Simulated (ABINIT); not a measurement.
# Au (Fm-3m) in ABINIT: a series of runs

One crystal, Au, is run at these levels: WC, PBE, BP86+D3(BJ), BLYP; tasks: band structure, equation of state.

Program: ABINIT 10.8.3 (patched build). These are calculated values, not measurements. Logs are shortened: lines on timing, memory, paths and dates and some standing lists are left out, and cuts for length are marked. The log counts tension as positive stress, the text compression.

**Experimental background.**

“Exploring toroidal anvil profiles for larger sample volumes above 4 Mbar”, 2024, pmc:11102561 quotes, for a bulk crystal of Au: bulk modulus 167 GPa.

The results are compared with them further down.

## (1) The crystal as given

It takes space group Fm-3m (No. 225, cubic). Conventional cell: a = 4.070 Å, b = 4.070 Å, c = 4.070 Å, α = 90.00°, β = 90.00°, γ = 90.00°. Au (site symmetry m-3m) has 12 Au at 2.88 Å as nearest neighbours.

## (2) Band structure, WC

Contents of run.abi:

```
# Datasets: ground state, then fixed potential
ndtset 2

# Pseudopotentials
pp_dirpath "./"
pseudos "Au.upf"

# Structure
acell 3*1.0
rprim
     0.0000000000     3.8455926636     3.8455926636
     3.8455926636     0.0000000000     3.8455926636
     3.8455926636     3.8455926636     0.0000000000
ntypat 1
znucl 79
natom 1
typat 1
xred
     0.0000000000     0.0000000000     0.0000000000

# Plane-wave basis
ecut 38.0

# Exchange and correlation
ixc 23

# Bands and occupations
occopt 3
tsmear 0.05 eV

# SCF cycle
nstep 100

# Output
iomode 3
prtwf 0
prteig 0
prtebands 0
prtden1 1

# Dataset 1
kptopt1 1
ngkpt1 11 11 11
nshiftk1 1
shiftk1 0.0 0.0 0.0
nband1 14
tolvrs1 1.0e-10

# Dataset 2: bands along G-X-W-K-G-L-U-W-L-K
iscf2 -2
getden2 1
nband2 18
nbdbuf2 2
tolwfr2 1.0e-12
kptopt2 -9
ndivsm2 8
prteig2 1
kptbounds2
     0.0000000000     0.0000000000     0.0000000000
     0.5000000000     0.0000000000     0.5000000000
     0.5000000000     0.2500000000     0.7500000000
     0.3750000000     0.3750000000     0.7500000000
     0.0000000000     0.0000000000     0.0000000000
     0.5000000000     0.5000000000     0.5000000000
     0.6250000000     0.2500000000     0.6250000000
     0.5000000000     0.2500000000     0.7500000000
     0.5000000000     0.5000000000     0.5000000000
     0.3750000000     0.3750000000     0.7500000000
```

Potentials or basis: PseudoDojo NC SR PBEsol v0.4.1 standard.

Command:

```console
abinit run.abi > log 2>&1
```

run.abo:

```text
.Version 10.8.3 of ABINIT
 DATASET    1 : space group Fm -3 m (#225); Bravais cF (face-center cubic)
================================================================================
 Values of the parameters that define the memory need for DATASET  1.
     intxc =       0    ionmov =       0      iscf =       7    lmnmax =       7
     lnmax =       7     mgfft =      32  mpssoang =       4    mqgrid =    3001
     natom =       1  nloc_mem =       1    nspden =       1   nspinor =       1
    nsppol =       1      nsym =      48    n1xccc =    2501    ntypat =       1
    occopt =       3   xclevel =       2
       mpw =        1303          nfft =       32768          nkpt =          56
================================================================================
================================================================================

 DATASET    2 : space group Fm -3 m (#225); Bravais cF (face-center cubic)
================================================================================
 Values of the parameters that define the memory need for DATASET  2.
     intxc =       0    ionmov =       0      iscf =      -2    lmnmax =       7
     lnmax =       7     mgfft =      32  mpssoang =       4    mqgrid =    3001
     natom =       1  nloc_mem =       1    nspden =       1   nspinor =       1
    nsppol =       1      nsym =      48    n1xccc =    2501    ntypat =       1
    occopt =       3   xclevel =       2
       mpw =        1303          nfft =       32768          nkpt =         139
================================================================================
================================================================================

--------------------------------------------------------------------------------
------------- Echo of variables that govern the present computation ------------
--------------------------------------------------------------------------------
 -outvars: echo values of preprocessed input variables --------
            acell      1.0000000000E+00  1.0000000000E+00  1.0000000000E+00 Bohr
              amu      1.96966540E+02
             ecut      3.80000000E+01 Hartree
           getden1          0
           getden2          1
             iscf1          7
             iscf2         -2
                       outvar_i_n : Printing only first  50 k-points.
              ixc          23
           jdtset        1    2
                       outvar_i_n : Printing only first  50 k-points.
           kptopt1          1
           kptopt2         -9
         kptrlatt       11    0    0      0   11    0      0    0   11
          kptrlen1     5.98233823E+01
          kptrlen2     3.00000000E+01
            natom           1
            nband1         14
            nband2         18
           nbdbuf1          0
           nbdbuf2          2
           ndtset           2
           ndivsm1          0
           ndivsm2          8
            ngfft          32      32      32
             nkpt1         56
             nkpt2        139
            nstep         100
             nsym          48
           ntypat           1
                       prtocc : prtvol=0, do not print more k-points.
           occopt           3
        prtebands           0
           prteig1          0
           prteig2          1
            prtwf           0
            rprim      0.0000000000E+00  3.8455926636E+00  3.8455926636E+00
                       3.8455926636E+00  0.0000000000E+00  3.8455926636E+00
                       3.8455926636E+00  3.8455926636E+00  0.0000000000E+00
           shiftk1     0.00000000E+00  0.00000000E+00  0.00000000E+00
           shiftk2     5.00000000E-01  5.00000000E-01  5.00000000E-01
          spgroup         225
           tolvrs1     1.00000000E-10
           tolvrs2     0.00000000E+00
           tolwfr1     0.00000000E+00
           tolwfr2     1.00000000E-12
           tsmear      1.83746611E-03 Hartree
            typat      1
                       outvars : Printing only first  50 k-points.
[... 35 lines left out ...]
  4.63E-13  4.88E-13  4.46E-13  6.81E-14  5.85E-13  2.20E-13  1.87E-13  7.50E-13
  1.69E-13  1.28E-06
 -3.4041E+00 -1.6169E+00 -1.6152E+00 -1.6129E+00  2.4071E-01  2.6402E-01
  3.3886E-01  3.7536E-01  4.0512E-01  6.2197E-01  6.5294E-01  7.5611E-01
  9.4498E-01  1.1285E+00  1.3579E+00  1.4336E+00  1.4806E+00  1.6952E+00

--- !ResultsGS
iteration_state: {dtset: 2, }
comment   : Summary of ground state results
lattice_vectors:
- [  0.0000000,   3.8455927,   3.8455927, ]
- [  3.8455927,   0.0000000,   3.8455927, ]
- [  3.8455927,   3.8455927,   0.0000000, ]
lattice_lengths: [   5.43849,    5.43849,    5.43849, ]
lattice_angles: [ 60.000,  60.000,  60.000, ] # degrees, (23, 13, 12)
lattice_volume:   1.1374173E+02
convergence: {deltae:  0.000E+00, res2:  0.000E+00, residm:  9.987E-13, diffor:  0.000E+00, }
etotal    :  -1.47535696E+02
entropy   :   0.00000000E+00
fermie    :   4.81522354E-01
cartesian_stress_tensor: null
pressure_GPa: null
xred      :
- [  0.0000E+00,   0.0000E+00,   0.0000E+00, Au]
cartesian_forces: null
force_length_stats: {min: null, max: null, mean: null, }
...

 Integrated electronic density in atomic spheres:
 ------------------------------------------------
 Atom  Sphere_radius  Integrated_density
    1        2.00000         15.58943598
================================================================================

 ----iterations are completed or convergence reached----

 Mean square residual over all n,k,spin=   41.900E-14; max=  99.867E-14
 reduced coordinates (array xred) for    1 atoms
       0.000000000000      0.000000000000      0.000000000000

 cartesian coordinates (angstrom) at end:
    1      0.00000000000000     0.00000000000000     0.00000000000000
 length scales=  1.000000000000  1.000000000000  1.000000000000 bohr
              =  0.529177210544  0.529177210544  0.529177210544 angstroms
 Eigenvalues (hartree) for nkpt= 139  k points:
 kpt#   1, nband= 18, wtk=  1.00000, kpt=  0.0000  0.0000  0.0000 (reduced coord)
  -3.40472   -1.61027   -1.61027   -1.61027    0.11234    0.30740    0.30740    0.30740
   0.36475    0.36475    1.01257    1.16041    1.16041    1.16041    1.34429    1.51031
   1.51031    1.51031
 kpt#   2, nband= 18, wtk=  1.00000, kpt=  0.0217  0.0000  0.0217 (reduced coord)
  -3.40472   -1.61031   -1.61029   -1.61029    0.11316    0.30696    0.30778    0.30778
   0.36427    0.36493    1.01359    1.15719    1.16005    1.16005    1.35004    1.49788
   1.49788    1.51088
 kpt#   3, nband= 18, wtk=  1.00000, kpt=  0.0435  0.0000  0.0435 (reduced coord)
  -3.40471   -1.61042   -1.61033   -1.61033    0.11563    0.30566    0.30889    0.30889
   0.36287    0.36549    1.01665    1.14866    1.15883    1.15883    1.36607    1.47416
   1.47416    1.51260
 kpt#   4, nband= 18, wtk=  1.00000, kpt=  0.0652  0.0000  0.0652 (reduced coord)
  -3.40469   -1.61061   -1.61040   -1.61040    0.11971    0.30353    0.31075    0.31075
   0.36059    0.36640    1.02167    1.13720    1.15637    1.15637    1.38963    1.44962
   1.44962    1.50719
 kpt#   5, nband= 18, wtk=  1.00000, kpt=  0.0870  0.0000  0.0870 (reduced coord)
[... 525 lines left out ...]
   0.40236    0.59644    0.63870    0.80802    0.98868    1.10654    1.41406    1.42273
   1.44360    1.68720
 kpt# 137, nband= 18, wtk=  1.00000, kpt=  0.3929  0.3929  0.7143 (reduced coord)
  -3.40414   -1.61673   -1.61527   -1.61266    0.24543    0.27293    0.32642    0.36546
   0.40243    0.60300    0.65331    0.77961    0.97296    1.11552    1.39799    1.42637
   1.45088    1.69066
 kpt# 138, nband= 18, wtk=  1.00000, kpt=  0.3839  0.3839  0.7321 (reduced coord)
  -3.40413   -1.61674   -1.61534   -1.61277    0.24312    0.26842    0.33263    0.37113
   0.40329    0.61156    0.66014    0.75999    0.95825    1.12287    1.37815    1.42998
   1.46455    1.69260
 kpt# 139, nband= 18, wtk=  1.00000, kpt=  0.3750  0.3750  0.7500 (reduced coord)
  -3.40413   -1.61688   -1.61523   -1.61286    0.24071    0.26402    0.33886    0.37536
   0.40512    0.62197    0.65294    0.75611    0.94498    1.12850    1.35789    1.43364
   1.48061    1.69518

== END DATASET(S) ==============================================================
================================================================================

 -outvars: echo values of variables after computation  --------
            acell      1.0000000000E+00  1.0000000000E+00  1.0000000000E+00 Bohr
           etotal1    -1.4753569643E+02
            fcart1    -0.0000000000E+00 -0.0000000000E+00 -0.0000000000E+00
            rprim      0.0000000000E+00  3.8455926636E+00  3.8455926636E+00
                       3.8455926636E+00  0.0000000000E+00  3.8455926636E+00
                       3.8455926636E+00  3.8455926636E+00  0.0000000000E+00
           strten1    -9.1370397694E-05 -9.1370397694E-05 -9.1370397694E-05
                       0.0000000000E+00  0.0000000000E+00  0.0000000000E+00
 Calculation completed.
```

Run time: 1.8 min. Hardware: 1 thread of Intel Xeon Platinum 8259CL at 2.50GHz (Skylake/Cascade Lake), shared host; peak memory 0.11 GiB.

Results:

* Free energy: -4014.6508 eV
* Pressure: 2.7 GPa
* Band gap on the k mesh: none (metal or under the smearing width)
* Valence electrons inside the program's atomic spheres: Au 15.59 (radii [1.0584] Å)

Levels at the corners of the path, in eV from the Fermi level:
```tsv
point	band 6	band 7	band 8	band 9	band 10	band 11	band 12	band 13
Γ	-4.74	-4.74	-4.74	-3.18	-3.18	14.45	18.47	18.47
X	-6.85	-1.99	-1.62	-1.62	0.92	5.81	9.97	9.97
W	-5.23	-5.23	-3.35	-1.62	4.72	6.30	6.30	9.47
K	-5.92	-3.88	-2.89	-2.08	3.82	4.66	7.47	12.61
Γ	-4.74	-4.74	-4.74	-3.18	-3.18	14.45	18.47	18.47
L	-4.78	-4.78	-1.95	-1.95	-1.08	3.10	13.90	17.13
U	-5.92	-3.88	-2.89	-2.08	3.82	4.66	7.47	12.61
W	-5.23	-5.23	-3.35	-1.62	4.72	6.30	6.30	9.47
L	-4.78	-4.78	-1.95	-1.95	-1.08	3.10	13.90	17.13
K	-5.92	-3.88	-2.89	-2.08	3.82	4.66	7.47	12.61
```

Caveat: the potentials were made for another functional, which shifts forces and pressure; spin-orbit coupling is left out, which moves the levels of the heavy elements.

## (3) Band structure, PBE

Changes to run.abi since step 2:

```diff
@@ -5,3 +5,3 @@
 pp_dirpath "./"
-pseudos "Au.upf"
+pseudos "79_Au_19_2.4_2.5_pbe_n_v1.0.psp8"
 
@@ -21,6 +21,6 @@
 # Plane-wave basis
-ecut 38.0
+ecut 30.0
 
 # Exchange and correlation
-ixc 23
+ixc 11
 
@@ -28,3 +28,3 @@
 occopt 3
-tsmear 0.05 eV
+tsmear 0.00183747
 
@@ -38,3 +38,8 @@
 prtebands 0
+enunit 2
 prtden1 1
+prtvha1 1
+prtvclmb1 1
+prtpot1 1
+prtelf1 1
 
@@ -55,4 +60,5 @@
 kptopt2 -9
-ndivsm2 8
+ndivsm2 5
 prteig2 1
+prtvol2 -3
 kptbounds2
```

Potentials or basis: SPMS NC PBE v1.0.

Command:

```console
abinit run.abi > log 2>&1
```

Run time: 55 s. Hardware: 1 thread of Intel Xeon Platinum 8259CL at 2.50GHz (Skylake/Cascade Lake), shared host; peak memory 0.1 GiB.

Results (log left out):

```yaml
Free_energy: -3904.8937 eV
Pressure: 10.9 GPa
Band_gap_on_the_k_mesh: none (metal or under the smearing width)
Valence_electrons_inside_the_program's_atomic_spheres: Au 15.56 (radii [1.0584] Å)
```

Levels at the corners of the path, in eV from the Fermi level:
```tsv
point	band 7	band 8	band 9	band 10	band 11	band 12
Γ	-4.76	-4.76	-3.21	-3.21	14.43	18.49
X	-2.02	-1.65	-1.65	0.93	5.84	10.00
W	-5.25	-3.37	-1.64	4.74	6.31	6.31
K	-3.90	-2.92	-2.11	3.85	4.67	7.48
Γ	-4.76	-4.76	-3.21	-3.21	14.43	18.49
L	-4.80	-1.98	-1.98	-1.07	3.11	13.89
U	-3.90	-2.92	-2.11	3.85	4.67	7.48
W	-5.25	-3.37	-1.64	4.74	6.31	6.31
L	-4.80	-1.98	-1.98	-1.07	3.11	13.89
K	-3.90	-2.92	-2.11	3.85	4.67	7.48
```

Caveat: spin-orbit coupling is left out, which moves the levels of the heavy elements.

## (4) Equation of state, BP86+D3(BJ)

Contents of run.abi:

```
# Datasets: one volume each
ndtset 7
getwfk -1
scalecart1 3*0.9795861087
scalecart2 3*0.9864848297
scalecart3 3*0.9932883884
scalecart4 3*1.0000000000
scalecart5 3*1.0066227096
scalecart6 3*1.0131594038
scalecart7 3*1.0196128224

# Pseudopotentials
pp_dirpath "./"
pseudos "Au.GGA_PBE-JTH.xml"

# Structure
acell 5.4384893002 5.4384893002 5.4384893002
rprim
     0.0000000000     0.7071067812     0.7071067812
     0.7071067812     0.0000000000     0.7071067812
     0.7071067812     0.7071067812     0.0000000000
ntypat 1
znucl 79
natom 1
typat 1
xred
     0.0000000000     0.0000000000     0.0000000000

# Plane-wave basis
ecut 25.0
pawecutdg 47.0

# k points
kptopt 1
ngkpt 11 11 11
nshiftk 1
shiftk 0.0 0.0 0.0

# Exchange and correlation
ixc -106132
vdw_xc 7

# Bands and occupations
nband 10
occopt 3
tsmear 0.05 eV

# SCF cycle
nstep 100
tolvrs 1.0e-9

# Output
iomode 3
prtwf 1
prtden 0
prteig 0
prtebands 0
enunit 1
```

Potentials or basis: JTH PAW PBE v2.0.

Command:

```console
abinit run.abi > log 2>&1
```

Run time: 3.7 min. Hardware: 1 thread of Intel Xeon Platinum 8259CL at 2.50GHz (Skylake/Cascade Lake), shared host; peak memory 0.15 GiB.

Results (log left out):

```
Equilibrium volume                      : 16.57 Å³/atom
Bulk modulus                            : 194 GPa
Pressure derivative of the bulk modulus : 5.9
```

Energy against volume, from the lowest point:
| volume (Å³/atom) | energy (meV/atom) |
| --- | --- |
| 15.843 | 21.39 |
| 16.181 | 5.81 |
| 16.518 | 0.00 |
| 16.855 | 2.71 |
| 17.192 | 12.80 |
| 17.529 | 29.29 |
| 17.866 | 51.35 |

Caveat: pressures at fixed basis lie under the slope of the energies; the PAW data sets were made with another functional, which shifts forces and pressure a little. Spin-orbit coupling is left out, which matters for the levels of Au.

## (5) Band structure, BLYP

Contents of run.abi:

```
# Datasets: ground state, then fixed potential
ndtset 2

# Pseudopotentials
pp_dirpath "./"
pseudos "Au.GGA_PBE-JTH.xml"

# Structure
acell 2.8779245994 2.8779245994 2.8779245994 Angstrom
rprim
     0.0000000000     0.7071067812     0.7071067812
     0.7071067812     0.0000000000     0.7071067812
     0.7071067812     0.7071067812     0.0000000000
ntypat 1
znucl 79
natom 1
typat 1
xred
     0.0000000000     0.0000000000     0.0000000000

# Plane-wave basis
ecut 680.284656 eV
pawecutdg 47.0

# Exchange and correlation
ixc -106131

# Bands and occupations
occopt 3
tsmear 0.00183747

# SCF cycle
nstep 100

# Output
iomode 3
prtwf 0
prteig 0
prtebands 0
prtden1 1
prtvha1 1
prtvclmb1 1
prtpot1 1

# Dataset 1
kptopt1 1
ngkpt1 11 11 11
nshiftk1 1
shiftk1 0.0 0.0 0.0
nband1 10
tolvrs1 1.0e-9

# Dataset 2: bands along G-X-W-K-G-L-U-W-L-K
iscf2 -2
getden2 1
nband2 14
nbdbuf2 2
tolwfr2 1.0e-12
kptopt2 -9
ndivsm2 6
prteig2 1
prtvol2 -3
kptbounds2
     0.0000000000     0.0000000000     0.0000000000
     0.5000000000     0.0000000000     0.5000000000
     0.5000000000     0.2500000000     0.7500000000
     0.3750000000     0.3750000000     0.7500000000
     0.0000000000     0.0000000000     0.0000000000
     0.5000000000     0.5000000000     0.5000000000
     0.6250000000     0.2500000000     0.6250000000
     0.5000000000     0.2500000000     0.7500000000
     0.5000000000     0.5000000000     0.5000000000
     0.3750000000     0.3750000000     0.7500000000
```

Command:

```console
abinit run.abi > log 2>&1
```

Wall time 82 s (1 thread of Intel Xeon Platinum 8259CL at 2.50GHz (Skylake/Cascade Lake), shared host); peak memory 0.12 GiB.

Results (log left out):

```yaml
Free_energy: -926.7788 eV
Pressure: 22.9 GPa
Band_gap_on_the_k_mesh: none (metal or under the smearing width)
Valence_electrons_inside_the_program's_atomic_spheres: Au 9.55 (radii [1.3275] Å)
```

Levels at the corners of the path, in eV from the Fermi level:
| point | band 3 | band 4 | band 5 | band 6 | band 7 | band 8 |
| --- | --- | --- | --- | --- | --- | --- |
| Γ | -4.92 | -4.92 | -3.39 | -3.39 | 15.47 | 19.19 |
| X | -2.21 | -1.83 | -1.83 | 1.06 | 5.62 | 10.16 |
| W | -5.35 | -3.52 | -1.83 | 4.58 | 6.35 | 6.35 |
| K | -4.00 | -3.08 | -2.28 | 3.75 | 4.70 | 7.50 |
| Γ | -4.92 | -4.92 | -3.39 | -3.39 | 15.47 | 19.19 |
| L | -4.95 | -2.16 | -2.16 | -0.90 | 2.92 | 14.82 |
| U | -4.00 | -3.08 | -2.28 | 3.75 | 4.70 | 7.50 |
| W | -5.35 | -3.52 | -1.83 | 4.58 | 6.35 | 6.35 |
| L | -4.95 | -2.16 | -2.16 | -0.90 | 2.92 | 14.82 |
| K | -4.00 | -3.08 | -2.28 | 3.75 | 4.70 | 7.50 |

Caveat: so large a pressure means that the cell lies far from this level's equilibrium, or that cutoff or potentials fall short; the potentials were made for another functional, which shifts forces and pressure; spin-orbit coupling is left out, which moves the levels of the heavy elements.

## (6) Equation of state, PBE

Contents of run.abi:

```
ndtset 7
getwfk -1
scalecart1 3*0.9795861087
scalecart2 3*0.9864848297
scalecart3 3*0.9932883884
scalecart4 3*1.0000000000
scalecart5 3*1.0066227096
scalecart6 3*1.0131594038
scalecart7 3*1.0196128224

pp_dirpath "./"
pseudos "79_Au_19_2.4_2.5_pbe_n_v1.0.psp8"

acell 5.4384893002 5.4384893002 5.4384893002
rprim
     0.0000000000     0.7071067812     0.7071067812
     0.7071067812     0.0000000000     0.7071067812
     0.7071067812     0.7071067812     0.0000000000
ntypat 1
znucl 79
natom 1
typat 1
xred
     0.0000000000     0.0000000000     0.0000000000

ecut 816.341587 eV

kptopt 1
ngkpt 11 11 11
nshiftk 1
shiftk 0.0 0.0 0.0

ixc 11

nband 14
occopt 3
tsmear 0.05 eV

nstep 100
tolvrs 1.0e-10

iomode 3
prtwf 1
prtden 0
prteig 0
prtebands 0
enunit 1
```

Potentials or basis: SPMS NC PBE v1.0.

Command:

```console
abinit run.abi > log 2>&1
```

Run time: 3 min. Hardware: 1 thread of Intel Xeon Platinum 8259CL at 2.50GHz (Skylake/Cascade Lake), shared host; peak memory 0.11 GiB.

The run converged. Its results:

```
Equilibrium volume : 17.96 Å³/atom (rough: see the caveat)
Bulk modulus       : 143 GPa (rough)
```

Energy against volume, from the lowest point:
```
volume (Å³/atom)  energy (meV/atom)
          15.843             147.24
          16.181              99.13
          16.518              62.04
          16.855              34.67
          17.192              15.86
          17.529               4.61
          17.866               0.00
```

Caveat: pressures at fixed basis lie under the slope of the energies; the minimum lies near or beyond the end of the volumes run.

## (7) The runs side by side

```csv
task,level,potentials or basis,cutoff (eV),fine-grid cutoff,gap on the mesh (eV),pressure (GPa)
band structure,WC,PseudoDojo NC SR PBEsol v0.4.1 standard,1034,-,none,2.7
band structure,PBE,SPMS NC PBE v1.0,816,-,none,10.9
equation of state,BP86+D3(BJ),JTH PAW PBE v2.0,680,1278.94 eV,-,-
band structure,BLYP,JTH PAW PBE v2.0,680,1278.94 eV,none,22.9
equation of state,PBE,SPMS NC PBE v1.0,816,-,-,-
```

Alike in all rows: no spin polarisation; cell as given; k mesh 11 × 11 × 11; smearing fermi-dirac 0.05 eV.

Caveats: spin-orbit coupling is left out, which moves the levels of the heavy elements (some runs); the potentials were made for another functional, which shifts forces and pressure (some runs); pressures at fixed basis lie under the slope of the energies (some runs); the PAW data sets were made with another functional, which shifts forces and pressure a little (some runs); so large a pressure means that the cell lies far from this level's equilibrium, or that cutoff or potentials fall short (some runs); the minimum lies near or beyond the end of the volumes run (some runs).

Absolute energies hang on the potentials; compare differences alone.

## (8) Against experiment

Step 4. Against the measured bulk modulus of Au, 167 GPa (quoted in “Exploring toroidal anvil profiles for larger sample volumes above 4 Mbar”, 2024, pmc:11102561), the calculated 194 GPa is off by +16.2 %. The fit is for a static lattice scaled at fixed shape and fixed fractional positions.
